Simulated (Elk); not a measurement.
## Band structure of CuI

```
Cu I
1.0
     2.20742    1.27445    6.83777
    -2.20742    1.27445    6.83777
     0.00000   -2.54890    6.83777
Cu I
2 2
Direct
  0.12298 0.12298 0.12298
  0.87701 0.87701 0.87701
  0.00000 0.00000 0.00000
  0.50000 0.50000 0.50000
```

Atoms are numbered in the order listed.

The cell is the one relaxed in the Materials Project (mp-23306), not relaxed further here; entries there can be hypothetical.

Spin–orbit coupling is left out, though it moves levels of the heavy atoms by tenths of an eV or more.

All numbers below come from DFT, PBE, all-electron APW+lo, Dirac cores, scalar-relativistic bands in Elk 11.2.3 with local patches.

The runs use a Γ-centred 8×8×8 k mesh, Fermi–Dirac smearing of 0.0816 eV, R·Kmax = 8 on the mean sphere radius, lmax = 10, no spin polarisation; no run of a second program bears this one out, and levels, gaps and moments can depend on Elk's basis and start.

Points in fractions of the reciprocal vectors of this cell: Γ (0, 0, 0), T (0.5, 0.5, 0.5), H2 (0.81, 0.19, 0.5), H0 (0.5, -0.19, 0.19), L (0.5, 0, 0), S0 (0.345, -0.345, 0), S2 (0.655, 0, 0.345), F (0.5, 0, 0.5). The path joins them by straight lines in the order Γ–T–H2–H0–L–Γ–S0–S2–F; legs that retrace an earlier one aren't tabulated. Energies are in eV from the Fermi level.

Problem. List the levels at Γ between -5 and 5 eV.

Solution. -4.92 (×2), -3.85, -2.75 (×2), -2.34 (×2), -2.27 (×2), -2.06, -0.99 (×2), -0.58, -0.32, -0.14 (×2), 3.05 (×2), 4.24.

Problem. List the levels at S2 between -5 and 5 eV.

Solution. -4.12, -3.96, -2.89, -2.68, -2.61, -2.50, -2.43, -2.25, -2.22, -2.19, -1.71, -1.53, -1.23, -1.09, 2.18, 4.17, 4.24, 4.81.

Problem. List the levels at T between -5 and 5 eV.

Solution. -4.92 (×2), -4.68, -4.45, -2.82 (×2), -2.33 (×2), -2.11 (×2), -1.77, -1.54, -0.78 (×2), -0.65 (×2), 0.31, 3.62 (×2), 3.99.

Problem. What is the band gap?

Solution. None at this level of theory (metallic, semimetallic, or a small gap that the functional closes).

Cost: the Elk run behind this (4 atoms in its input) took 5 min on one thread of Intel Xeon 6975P-C (Granite Rapids). Launch command: `OMP_NUM_THREADS=1 elk`. The host was shared with other jobs.
